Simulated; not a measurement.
# ThTi2O6: do the settings matter for the field gradients?

Cell: an entry of the Crystallography Open Database (COD), atoms as given.

```
Th Ti O
1.0
     5.39950   -4.28500    0.00000
     5.39950    4.28500    0.00000
    -2.21802    0.00000    4.69438
Th Ti O
2 4 12
Direct
  0.80910 0.19090 0.25000
  0.19090 0.80910 0.75000
  0.18720 0.35100 0.05980
  0.64900 0.81280 0.44020
  0.81280 0.64900 0.94020
  0.35100 0.18720 0.55980
  0.27200 0.44800 0.47000
  0.55200 0.72800 0.03000
  0.72800 0.55200 0.53000
  0.44800 0.27200 0.97000
  0.90400 0.82200 0.34700
  0.17800 0.09600 0.15300
  0.09600 0.17800 0.65300
  0.82200 0.90400 0.84700
  0.88300 0.39700 0.03000
  0.60300 0.11700 0.47000
  0.11700 0.60300 0.97000
  0.39700 0.88300 0.53000
```

Atoms are numbered from 1 in the order listed; like atoms form one site, named after its first atom.

Reference run. Computed with an electronic-structure code: DFT, PBE, plane waves and PAW, scalar-relativistic, 420 eV cutoff, Γ-centred 4×4×5 k-points, Fermi–Dirac smearing 0.02 eV.

(1) The input is changed as follows: `scf.initial_density.chi_scale`: not typed → 0.0; `scf.mixing.algorithm`: not typed → msr1; `scf.mixing.beta`: not typed → 0.3; `scf.mixing.ndim`: not typed → 4. What happens to V_zz (10²¹ V/m²) and η?

Answers

(1) 

| site | atom | V_zz reference | η reference | V_zz changed | η changed |
| --- | --- | --- | --- | --- | --- |
| Th | 1 | -20.3 | 0.58 | -20.3 | 0.58 |
| Ti | 3 | -2.69 | 0.77 | -2.69 | 0.77 |
| O7 | 7 | 1.64 | 0.28 | 1.64 | 0.28 |
| O11 | 11 | 0.99 | 0.64 | 0.99 | 0.64 |
| O15 | 15 | 1.41 | 0.39 | 1.41 | 0.39 |

All printed values agree. Mixing, solver and start steer the path to self-consistency, not the state that is reached here. SCF iterations: 8 and 14.

On the reference run: At this cell the PBE pressure is 5 GPa, so with PBE the cell would grow if it were relaxed. The largest force is 0.4 eV/Å, so the atoms aren't at the calculated equilibrium and relaxing them would move these values. Spin–orbit coupling is left out, which shifts gradients on Th by tens of per cent.

Time and hardware: of two timed runs behind this (inputs of 18 atoms), the shorter took 40 s of wall time and the longer 91 s, on one thread of Intel Xeon Platinum 8559C (Emerald Rapids). Launch command: `dft run input.yaml --threads 1 --pin off --max-ram 3072MiB --backend cpu --events-out ev --progress --plain --runs-dir out`. The hosts were shared, so the times are rough. The program was a development build.
